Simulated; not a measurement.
AlN: the effect of functional

Crystal: AlN.

```
Al N
1.0
     0.00000    2.06129    2.06129
     2.06129    0.00000    2.06129
     2.06129    2.06129    0.00000
Al N
1 1
Direct
  0.50000 0.50000 0.50000
  0.00000 0.00000 0.00000
```

Measurements of this composition are mostly on another form, of space group No. 186.

The cell isn't the ideal one: volume scaled by 1.04.

Alike in all runs:

| Property | Result |
| --- | --- |
| Program | unnamed code |
| Task | single point |
| Potentials or basis | all-electron LAPW, scalar-relativistic |
| Basis error allowed | 0.001 eV/atom |
| k mesh | 11 × 11 × 11 |
| Occupations | fermi-dirac, width 0.05 eV |
| Spin | no spin polarisation |

**Question.** One run gave: gap on the mesh 5.04 eV; pressure -15.0 GPa. Which functional did it use?
A. LDA
B. PBEsol
C. r2SCAN

**Answer.** C.

```tsv
functional	cutoff	gap on the mesh (eV)	pressure (GPa)
LDA	313 eV (chosen from the basis error)	4.05	-19.2
PBEsol	312 eV (chosen from the basis error)	4.14	-13.2
r2SCAN	312 eV (chosen from the basis error)	5.04	-15.0
```

Caveats: an odd mesh through Γ misses points on the zone boundary, where band edges often lie.

Wall times with 2 atoms in the input: PBEsol single point, 2.8 s; LDA single point, 2.9 s; r2SCAN single point, 3.7 s. They ran on one thread of Intel Xeon 6975P-C (Granite Rapids). This isn't a like-for-like benchmark. The hosts were shared, and the program was a development build.
